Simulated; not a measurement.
# BaMn2Sb2 (I4/mmm): equation of state

The task here is to estimate one member of a computed series from the others.

Method: DFT PBE, scalar-relativistic, plane waves, PAW.

These runs use a low cutoff (300 eV) and a coarse mesh on purpose, to show what cheap settings give: their numbers aren't properties of the material.

## The starting structure

Symmetry: I4/mmm, No. 139, tetragonal system. The conventional cell has a = 4.397 Å, b = 4.397 Å, c = 14.080 Å, α = 90.00°, β = 90.00°, γ = 90.00°. Ba (site symmetry 4/mmm) is surrounded by 8 Sb at 3.66 Å and 8 Mn at 4.15 Å. Around Mn (site symmetry -4m2) lie 4 Sb at 2.71 Å and 4 Mn at 3.11 Å. Around Sb (site symmetry 4mm) lie 4 Mn at 2.71 Å.

Structure file:

```
CELL_PARAMETERS angstrom
-2.19825 2.19825 7.04014
2.19825 -2.19825 7.04014
2.19825 2.19825 -7.04014
ATOMIC_POSITIONS crystal
Ba 0.00000 0.00000 0.00000
Mn 0.75000 0.25000 0.50000
Mn 0.25000 0.75000 0.50000
Sb 0.63690 0.63690 0.00000
Sb 0.36310 0.36310 0.00000
```

This cell comes from an earlier session at PBE: 27.216 Å³/atom at -0.01 GPa, on a 6×6×6 mesh. The large moments point both ways and cancel.

Volume factors to run: 0.980, 1.020, 0.960, 1.040.

The first run:

Input file input.yaml:

```yaml
crystal:
  lattice:
    - [-2.1835006678, 2.1835006678, 6.9928868133]
    - [2.1835006678, -2.1835006678, 6.9928868133]
    - [2.1835006678, 2.1835006678, -6.9928868133]
  atoms:
    - { symbol: Ba, position: [0.0, 0.0, 0.0] }
    - { symbol: Mn, position: [0.75, 0.25, 0.5], spin: 4.09 }
    - { symbol: Mn, position: [0.25, 0.75, 0.5], spin: -4.09 }
    - { symbol: Sb, position: [0.6368962257, 0.6368962257, 0.0] }
    - { symbol: Sb, position: [0.3631037743, 0.3631037743, 0.0] }
basis:
  ecutwfc: 300
  ecutrho_ratio: 4
kpoints:
  mp_grid: { grid: [6, 6, 6] }
hamiltonian:
  xc: pbe
scf:
  occupations: { method: gaussian, width: 0.05 }
output:
  forces: true
  stress: true
  eigenvalues: true
  populations: true
magnetization:
  spin_polarized: true
relax:
  f_tol: 0.01
  max_steps: 40
  cell: { stress_tol: 0.1, fix: [volume] }
```

On the command line:

```
$ dft run input.yaml --threads 1 --pin off --max-ram 2560MiB --backend cpu --events-out ev --progress --plain --runs-dir out
```

Steps of the session up to this table: Volume × 0.980; Scaling the volume by 1.020; Volume × 0.960; At 1.040 of the relaxed volume.

One of the session's tables, all rows but one given; the rest of the session is left out.

It belongs to the step «The fit». 

```
volume (Å³/atom)  energy (meV/atom)  pressure (GPa)  gap (eV)  moment of atom 2 (μB)
          26.128               6.00            1.78      0.09                   3.64
          26.672               1.38            0.85      0.14                   3.68
          27.216               0.00           -0.01      0.17                   3.72
          27.760                  ?               ?         ?                      ?
          28.305               5.23           -1.42      0.25                   3.79
```

**Question.** Estimate the row for volume (Å³/atom) = 27.760.

Worked estimate for «energy (meV/atom)». A straight line through the neighbours (27.216, 0.00) and (28.305, 5.23) gives 0.00 + (5.23 − 0.00) × (27.760 − 27.216) / (28.305 − 27.216) = 2.61; a parabola fitted to 3 rows on both sides gives 1.28.

As computed: energy (meV/atom): 1.43; pressure (GPa): -0.76; gap (eV): 0.21; moment of atom 2 (μB): 3.75. In «energy (meV/atom)» the line misses by +1.18 and the parabola by -0.15.

Limits of these values: Warnings in the runs' records: cutoff below recommended, stability check not made.

Time and hardware: 5 of the runs behind this (inputs of 5 atoms) took 54 s to 1.8 min of wall time each (median 69 s), on one thread of Intel Xeon 6975P-C (Granite Rapids). The hosts were shared, so the times are rough. The program was a development build.
